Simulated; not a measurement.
Level of theory: DFT PBE, scalar-relativistic, plane waves, PAW. All cells share a 420 eV cutoff and Γ-centred k meshes spaced at most about 0.3 Å⁻¹ (2π included). No spin polarisation.

Temperature and zero-point effects are left out.

Two forms of Tl2Te were relaxed alike.

A.

```xyz
66
Lattice="8.1467 -4.6050 0.0000 8.1467 4.6050 0.0000 -4.8280 0.0000 31.8709" Properties=species:S:1:pos:R:3 pbc="T T T"
Tl    7.4221    0.8207   25.8767
Tl    9.8361   -0.8207    9.9412
Tl    2.2679   -1.0492   29.0361
Tl    4.9043   -3.8977   29.5777
Tl    7.3132    2.5332    9.8914
Tl    6.9957    2.0089   29.7562
Tl    3.6427   -0.7019   16.0278
Tl   13.2725    0.6579    8.1950
Tl   10.8585   -0.6579   24.1305
Tl    1.6292    0.8207   21.9297
Tl    8.8410    2.1818   19.8869
Tl    6.5610    3.8977    2.2932
Tl    2.0556    2.0089   18.0502
Tl    4.8992   -2.5332   25.8268
Tl    5.1106    2.1059   20.6706
Tl    7.3183    3.8977   13.6422
Tl    9.6393    0.4516    6.3248
Tl    7.2253   -0.4516   22.2602
Tl    2.6243   -2.1818   11.9840
Tl    6.3547   -2.1059   11.2004
Tl    0.6068    0.6579    7.7404
Tl    9.4097   -2.0089   13.8208
Tl    1.8260   -0.4516   25.5461
Tl    7.8226    0.7019   15.8431
Tl    9.5089   -0.3386   30.6659
Tl    9.1974    1.0492    2.8348
Tl    4.1521   -2.5332   21.9796
Tl   -0.4577   -0.3386   17.1405
Tl    4.1470   -3.8977   18.2287
Tl    7.5246   -2.1059    4.7351
Tl    4.2400    0.4516    9.6107
Tl    4.4696   -2.0089    2.1147
Tl    3.9407    2.1059   27.1358
Tl   11.9229    0.3386   14.7304
Tl    0.2103    2.1818   27.9194
Tl    4.6819    1.0492   13.1006
Tl    6.7834   -1.0492   18.7703
Tl    6.5661    2.5332    6.0441
Tl    5.4086   -0.7019   31.7786
Tl    6.0567    0.7019    0.0924
Tl    4.0432   -0.8207    5.9942
Tl    1.9564    0.3386    1.2051
Tl   -1.8072   -0.6579   23.6759
Tl   11.2550   -2.1818    3.9515
Te   -1.5083   -0.7041   27.1559
Te   10.5595   -0.7041   20.6504
Te    3.2901    2.3751    7.2191
Te    0.9057    0.7041   11.2205
Te   12.9736    0.7041    4.7150
Te    5.5652   -0.6917   28.4823
Te    6.9396   -0.8913    7.9677
Te   12.8104   -0.6415   11.8015
Te    6.4506   -2.3215   15.5512
Te    3.4861   -0.6917   19.3241
Te    4.0366    2.3215   31.4867
Te    1.0689   -0.6415    4.1340
Te    4.5256    0.8913   23.9032
Te   10.5892    2.3751    8.7163
Te    7.9792    0.6917   12.5468
Te   -1.3451    0.6415   20.0695
Te    5.0147    2.3215   16.3197
Te    5.9001    0.6917    3.3886
Te   10.3964    0.6415   27.7369
Te    8.1752   -2.3751   24.6518
Te    7.4287   -2.3215    0.3842
Te    0.8761   -2.3751   23.1546
```

B.

```xyz
6
Lattice="4.8060 0.0000 0.0000 -2.4030 4.1621 0.0000 0.0000 0.0000 11.9413" Properties=species:S:1:pos:R:3 pbc="T T T"
Tl    2.4030    1.3874   10.2064
Tl    0.0000    0.0000    1.7224
Tl    0.0000    0.0000    7.6931
Tl    0.0000    2.7748    4.2358
Te    2.4030    1.3874    5.9831
Te    0.0000    2.7748    0.0125
```

Question: Which would you expect to be lower, and how large is the difference?

Answer: A is lower, by 20 meV/atom. A has space group C2/c (No. 15), 36.2 Å³/atom and a gap of 0.70 eV on its mesh; B has space group P6_3mc (No. 186), 39.8 Å³/atom and a gap of 0.53 eV. Counting Te atoms around Tl (those within 1.25 times the shortest such distance or 1.15 times the sum of covalent radii; a plus sign parts nearer from farther groups; the shortest distance is added where it is long for a bond; a slash parts the counts of unlike sites), A has Tl 3/4/4+1/5/6 from 3.4 Å and B has Tl 3. In A, Tl on its first site has 6 Te at 3.43–3.54 Å and 8 Tl at 3.84–4.21 Å; Tl on its second site is surrounded by 3 Te at 3.19–3.48 Å, 2 Tl at 3.57 Å and 4 Tl at 3.82–4.05 Å; Te on a site of symmetry 1 is surrounded by 8 Tl at 3.24–3.71 Å; 14 more sites not described. In B, Tl on its first site is surrounded by 3 Te at 3.28 Å and 3 Tl at 3.74 Å; around Tl on its second site lie 3 Te at 3.26 Å and 3 Tl at 3.74 Å; around Te lie 6 Tl at 3.26–3.28 Å. Origin: A, reached from a Materials Project cell; B, invented.

No dispersion correction is applied, so the spacing and binding between layers, chains or molecules are poorly described (P6_3mc), and this can change margins and order among such cells. These runs have no spin–orbit coupling, which can matter for Te and Tl. Kohn–Sham gaps at this level usually fall short of measured ones. The missing spin–orbit coupling can work the other way here. Cells relaxed within their symmetry can be saddle points.
